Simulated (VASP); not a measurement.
# K2PtC2 (P-3m1) in VASP: single point with LDA

Aim: the single point of K2PtC2 with LDA.

Everything below comes from runs of VASP 6.6.1. Logs are shortened: lines on timing, memory, paths and dates and some standing lists are left out, and cuts for length are marked.

### Step 1. The structure

It takes space group P-3m1 (No. 164, trigonal). Conventional cell: a = 5.138 Å, b = 5.138 Å, c = 5.195 Å, α = 90.00°, β = 90.00°, γ = 120.00°. Around K (site symmetry 3m) lie 6 C at 3.01 to 3.46 Å and 3 Pt at 3.30 Å. Around Pt (site symmetry -3m) lie 2 C at 1.96 Å. Around C (site symmetry 3m) lie 1 C at 1.27 Å.

The cell comes from a database or a generator and needn't be the stable form of this composition.

### Step 2. Single point, LDA

File INCAR:

```
SYSTEM = K2PtC2
PREC = Accurate
ENCUT = 520
EDIFF = 1E-7
ISMEAR = 0
SIGMA = 0.05
LREAL = .FALSE.
LASPH = .TRUE.
NELM = 100
ALGO = Normal
ISIF = 2
LWAVE = .FALSE.
LCHARG = .FALSE.
GGA = CA
NBANDS = 26
```

File KPOINTS:

```
regular mesh
0
G
  6 6 6
  0 0 0
```

File POSCAR:

```
K2PtC2
1.0
    5.1383393208      0.0000000000      0.0000000000
   -2.5691696604      4.4499323851      0.0000000000
    0.0000000000      0.0000000000      5.1945433000
K Pt C
2 1 2
Direct
    0.3333333333      0.6666666667      0.7782377300
    0.6666666667      0.3333333333      0.2217622700
    0.0000000000      0.0000000000      0.5000000000
    0.0000000000      0.0000000000      0.8778865300
    0.0000000000      0.0000000000      0.1221134700
```

Potentials or basis: VASP PAW LDA potentials, release 64 (K_sv, Pt, C).

Started as:

```sh
cat potpaw_LDA.64/K_sv/POTCAR potpaw_LDA.64/Pt/POTCAR potpaw_LDA.64/C/POTCAR > POTCAR
mpirun -np 1 vasp_std > vasp.out
```

OUTCAR:

```text
SYSTEM = K2PtC2
   PREC = Accurate
   ENCUT = 520
   EDIFF = 1E-7
   ISMEAR = 0
   LREAL = .FALSE.
   LASPH = .TRUE.
   NELM = 100
   ISIF = 2
   GGA = CA

 ion  position               nearest neighbor table
   1  0.333  0.667  0.778-   3 3.30   3 3.30   3 3.30   2 3.76   2 3.76   2 3.76
   2  0.667  0.333  0.222-   3 3.30   3 3.30   3 3.30   1 3.76   1 3.76   1 3.76
   3  0.000  0.000  0.500-   4 1.96   5 1.96   1 3.30   2 3.30   2 3.30   1 3.30   2 3.30   1 3.30

   4  0.000  0.000  0.878-   5 1.27   3 1.96
   5  0.000  0.000  0.122-   4 1.27   3 1.96

  LATTYP: Found a hexagonal cell.
 ALAT       =     5.1383393208
 C/A-ratio  =     1.0109381603

  Lattice vectors:

 A1 = (   5.1383393208,   0.0000000000,   0.0000000000)
 A2 = (  -2.5691696604,   4.4499323851,   0.0000000000)
 A3 = (   0.0000000000,   0.0000000000,   5.1945433000)

Analysis of symmetry for initial positions (statically):
=====================================================================
 Subroutine PRICEL returns:
 Original cell was already a primitive cell.

 Routine SETGRP: Setting up the symmetry group for a
 hexagonal supercell.

 Subroutine GETGRP returns: Found 12 space group operations
 (whereof 12 operations were pure point group operations)
 out of a pool of 24 trial point group operations.

The static configuration has the point symmetry D_3d.

Analysis of symmetry for dynamics (positions and initial velocities):
=====================================================================
 Subroutine PRICEL returns:
 Original cell was already a primitive cell.

 Routine SETGRP: Setting up the symmetry group for a
 hexagonal supercell.

 Subroutine GETGRP returns: Found 12 space group operations
 (whereof 12 operations were pure point group operations)
 out of a pool of 24 trial point group operations.

The dynamic configuration has the point symmetry D_3d.

 Subroutine INISYM returns: Found 12 space group operations
 (whereof 12 operations are pure point group operations),
 and found     1 'primitive' translations

----------------------------------------------------------------------------------------

                                     Primitive cell

  volume of cell :     118.7746

  direct lattice vectors                    reciprocal lattice vectors
     5.138339321  0.000000000  0.000000000     0.194615407  0.112361258  0.000000000
    -2.569169660  4.449932385  0.000000000     0.000000000  0.224722516  0.000000000
     0.000000000  0.000000000  5.194543300     0.000000000  0.000000000  0.192509705

  length of vectors
     5.138339321  5.138339321  5.194543300     0.224722516  0.224722516  0.192509705

  position of ions in fractional coordinates (direct lattice)
     0.333333333  0.666666667  0.778237730
     0.666666667  0.333333333  0.221762270
     0.000000000  0.000000000  0.500000000
     0.000000000  0.000000000  0.877886530
     0.000000000  0.000000000  0.122113470

  ion indices of the primitive-cell ions
   primitive index   ion index
                 1           1
                 2           2
                 3           3
                 4           4
                 5           5

----------------------------------------------------------------------------------------

 KPOINTS: regular mesh

Automatic generation of k-mesh.
 Grid dimensions read from file:
 generate k-points for:    6    6    6

 Generating k-lattice:

  Cartesian coordinates                     Fractional coordinates (reciprocal lattice)
     0.032435901  0.018726876  0.000000000     0.166666667 -0.000000000  0.000000000
     0.000000000  0.037453753  0.000000000     0.000000000  0.166666667  0.000000000
     0.000000000  0.000000000  0.032084951     0.000000000  0.000000000  0.166666667

  Length of vectors
     0.037453753  0.037453753  0.032084951

  Shift w.r.t. Gamma in fractional coordinates (k-lattice)
     0.000000000  0.000000000  0.000000000

 Subroutine IBZKPT returns following result:
 ===========================================

 Found     34 irreducible k-points:

 Following reciprocal coordinates:
            Coordinates               Weight
  0.000000  0.000000  0.000000      1.000000
  0.166667 -0.000000  0.000000      6.000000
  0.333333  0.000000  0.000000      6.000000
  0.500000  0.000000  0.000000      3.000000
  0.166667  0.166667  0.000000      6.000000
  0.333333  0.166667  0.000000     12.000000
[... 16 lines left out ...]
  0.500000  0.000000  0.333333      6.000000
  0.166667  0.166667  0.333333     12.000000
 [... further k-points ...]
   k-points           NKPTS =     34   k-points in BZ     NKDIM =     34   number of bands    NBANDS=     26
   number of dos      NEDOS =    301   number of ions     NIONS =      5
   total plane-waves  NPLWV =  64000
   dimension x,y,z NGX =    40 NGY =   40 NGZ =   40
   dimension x,y,z NGXF=    80 NGYF=   80 NGZF=   80
   ions per type =               2   1   2
   NGX,Y,Z   is equivalent  to a cutoff of  12.94, 12.94, 12.80 a.u.
   NGXF,Y,Z  is equivalent  to a cutoff of  25.88, 25.88, 25.60 a.u.
 SYSTEM =  K2PtC2
   PREC   = accura    normal or accurate (medium, high low for compatibility)
   ISTART =      0    job   : 0-new  1-cont  2-samecut
   ICHARG =      2    charge: 1-file 2-atom 10-const
   ISPIN  =      1    spin polarized calculation?
   LNONCOLLINEAR =      F non collinear calculations
   LSORBIT =      F    spin-orbit coupling
   LASPH  =      T    aspherical Exc in radial PAW
   ENCUT  =  520.0 eV  38.22 Ry    6.18 a.u.   9.55  9.55  9.66*2*pi/ulx,y,z
   NELM   =    100;   NELMIN=  2; NELMDL= -5     # of ELM steps
   EDIFF  = 0.1E-06   stopping-criterion for ELM
   LREAL  =      F    real-space projection
   EDIFFG = 0.1E-05   stopping-criterion for IOM
   NSW    =      0    number of steps for IOM
   IBRION =     -1    ionic relax: 0-MD 1-quasi-New 2-CG
   NFREE  =      0    steps in history (QN), initial steepest desc. (CG)
   ISIF   =      2    stress and relaxation
   ISYM   =      2    0-nonsym 1-usesym 2-fastsym
   POTIM  = 0.5000    time-step for ionic-motion
   TEBEG  =    0.0;   TEEND  =   0.0 temperature during run
   PSTRESS=    0.0 pullay stress
   NELECT =      36.0000    total number of electrons
   NUPDOWN=      -1.0000    fix difference up-down
   EMIN   =  10.00;   EMAX   =-10.00  energy-range for DOS
   EFERMI =   0.00;   METHOD = LEGACY
   ISMEAR =     0;   SIGMA  =   0.05  broadening in eV -4-tet -1-fermi 0-gaus
   EFERMI_NEDOS =   21; number of points for ismear=-14 and -15
   IALGO  =     38    algorithm
   IMIX   =      4    mixing-type and parameters
     AMIX     =   0.40;   BMIX     =  1.00
     AMIX_MAG =   1.60;   BMIX_MAG =  1.00
  volume/ion in A,a.u.               =      23.75       160.31
  Fermi-wavevector in a.u.,A,eV,Ry     =   1.099684  2.078101 16.453585  1.209304
  Thomas-Fermi vector in A             =   2.236082
   LORBIT       =      0    0 simple, 1 ext, 2 COOP (PROOUT), +10 PAW based schemes
   GGA     = CA    functional components
   LHFCALC =     F    Hartree Fock is set to
   AEXX    =    0.0000 exact exchange contribution
   IVDW    =     0    specifies the selected vdW correction
   LEPSILON=     F    determine dielectric tensor
   LRPA    =     F    only Hartree local field effects (RPA)
 non-spin polarized calculation
 Gauss-broadening in eV      SIGMA  =   0.05
  energy-cutoff  :      520.00
  volume of cell :      118.77
 maximum number of plane-waves:      3247
 NGX is ok and might be reduce to    40
   NGX = 19   NGY = 19   NGZ = 19

 number of electron      35.9999999 magnetization

 Free energy of the ion-electron system (eV)
  ---------------------------------------------------
  ext. energy  EPLUGINS =         0.00000000
  ---------------------------------------------------
  free energy    TOTEN  =       -30.20090964 eV

  energy without entropy =      -30.20090964  energy(sigma->0) =      -30.20090964

 E-fermi :   1.6034     XC(G=0):  -8.7060

 val. band max:        1.3037780140   @ k =   0.0000   0.0000   0.5000
 cond. band min:       2.1626349492   @ k =   0.5000   0.0000   0.5000
 fundamental gap:      0.8588569353
 Fermi energy:         1.6034302905

 k-point     1 :       0.0000    0.0000    0.0000
  band No.  band energies     occupation
      1     -28.5092      2.00000
      2     -28.4587      2.00000
      3     -12.5304      2.00000
      4     -12.2974      2.00000
      5     -12.2974      2.00000
      6     -12.1758      2.00000
[... 18 lines left out ...]
     25       7.4276      0.00000
     26       7.4441      0.00000

 k-point     2 :       0.1667   -0.0000    0.0000
  band No.  band energies     occupation
      1     -28.5058      2.00000
      2     -28.4615      2.00000
      3     -12.5672      2.00000
      4     -12.3323      2.00000
      5     -12.3088      2.00000
      6     -12.2483      2.00000
[... 18 lines left out ...]
     25       7.3758      0.00000
     26       7.7294      0.00000

 k-point     3 :       0.3333    0.0000    0.0000
  band No.  band energies     occupation
      1     -28.4974      2.00000
      2     -28.4687      2.00000
      3     -12.6888      2.00000
      4     -12.3565      2.00000
      5     -12.3289      2.00000
      6     -12.2364      2.00000
[... 18 lines left out ...]
     25       7.2222      0.00000
     26       7.7955      0.00000

 k-point     4 :       0.5000    0.0000    0.0000
  band No.  band energies     occupation
      1     -28.4908      2.00000
      2     -28.4746      2.00000
      3     -12.7515      2.00000
      4     -12.3436      2.00000
      5     -12.3380      2.00000
      6     -12.2423      2.00000
[... 18 lines left out ...]
     25       7.3682      0.00000
     26       7.5398      0.00000
[... 496 lines left out ...]
      1     -28.4926      2.00000
      2     -28.4730      2.00000
      3     -12.6186      2.00000
      4     -12.4104      2.00000
      5     -12.3021      2.00000
      6     -12.2224      2.00000
[... 18 lines left out ...]
     25       7.1446      0.00000
     26       7.3928      0.00000

 k-point    23 :       0.5000    0.0000    0.3333
  band No.  band energies     occupation
      1     -28.4881      2.00000
      2     -28.4768      2.00000
      3     -12.6767      2.00000
      4     -12.3936      2.00000
      5     -12.3072      2.00000
      6     -12.2528      2.00000
[... 18 lines left out ...]
     25       7.2479      0.00000
     26       7.4866      0.00000

 k-point    24 :       0.1667    0.1667    0.3333
  band No.  band energies     occupation
      1     -28.4942      2.00000
      2     -28.4717      2.00000
      3     -12.6016      2.00000
      4     -12.3848      2.00000
      5     -12.3112      2.00000
      6     -12.2080      2.00000
[... 18 lines left out ...]
     25       7.2593      0.00000
     26       7.4089      0.00000

 [... further k-points ...]

------------------------ aborting loop because EDIFF is reached ----------------------------------------

  FORCE on cell =-STRESS in cart. coord.  units (eV):
  Direction    XX          YY          ZZ          XY          YZ          ZX
  --------------------------------------------------------------------------------------
  -------------------------------------------------------------------------------------
  Total       -1.4740334     -1.4740334     -1.9901485      0.0000000      0.0000000      0.0000000
  in kB      -19.8835686    -19.8835686    -26.8455616      0.0000000      0.0000000      0.0000000
  external PRESSURE =     -22.2042330 kB  Pullay stress =       0.0000000 kB

 VOLUME and BASIS-vectors are now :
 -----------------------------------------------------------------------------
  energy-cutoff  :      520.00
  volume of cell :      118.77
      direct lattice vectors                 reciprocal lattice vectors
     5.138339321  0.000000000  0.000000000     0.194615407  0.112361258  0.000000000
    -2.569169660  4.449932385  0.000000000     0.000000000  0.224722516  0.000000000
     0.000000000  0.000000000  5.194543300     0.000000000  0.000000000  0.192509705

 POSITION                                       TOTAL-FORCE (eV/Angst)
 -----------------------------------------------------------------------------------
     -0.00000      2.96662      4.04259        -0.000000      0.000000     -0.071477
      2.56917      1.48331      1.15195        -0.000000      0.000000      0.071477
      0.00000      0.00000      2.59727         0.000000      0.000000      0.000000
      0.00000      0.00000      4.56022         0.000000      0.000000     -0.211577
      0.00000      0.00000      0.63432         0.000000      0.000000      0.211577
 -----------------------------------------------------------------------------------
    total drift:                               -0.000000      0.000000     -0.000000

  FREE ENERGIE OF THE ION-ELECTRON SYSTEM (eV)
  ---------------------------------------------------
  free  energy   TOTEN  =       -30.2009096356 eV

  energy  without entropy=      -30.2009096356  energy(sigma->0) =      -30.20090964
```

Wall time 61 s (1 thread of Intel Xeon Platinum 8559C (Emerald Rapids), shared host); peak memory 0.26 GiB.

What came out:

| Property | Result |
| --- | --- |
| Free energy | -30.2009 eV |
| Pressure | -2.2 GPa |
| Largest force | 0.212 eV/Å |
| Band gap on the k mesh | 0.86 eV, indirect (least direct gap 0.90 eV) |

Forces in eV/Å, atoms in the order of the input:
```
K    0.000  0.000 -0.071
K    0.000  0.000  0.071
Pt   0.000  0.000  0.000
C    0.000  0.000 -0.212
C    0.000  0.000  0.212
```

Stress tensor (GPa, compression positive):
```
-1.99  0.00  0.00
 0.00 -1.99  0.00
 0.00  0.00 -2.68
```

Levels at points of the mesh, in eV from the valence-band top:
```
           k point  band 15  band 16  band 17  band 18  band 19  band 20  band 21  band 22
(0.00, 0.00, 0.00)    -2.55    -2.42    -1.43    -1.43     3.52     4.00     5.20     5.20
(0.50, 0.00, 0.00)    -2.51    -1.71    -1.39    -1.32     2.04     3.43     4.17     5.14
(0.00, 0.00, 0.50)    -1.45    -1.45     0.00     0.00     2.05     2.05     3.17     5.08
(0.50, 0.00, 0.50)    -1.41    -1.33    -0.06    -0.04     0.86     2.24     4.28     4.55
```

Caveat: spin-orbit coupling is left out, which moves the levels of the heavy elements. A hybrid or GW would open this gap; LDA tends to underestimate it.
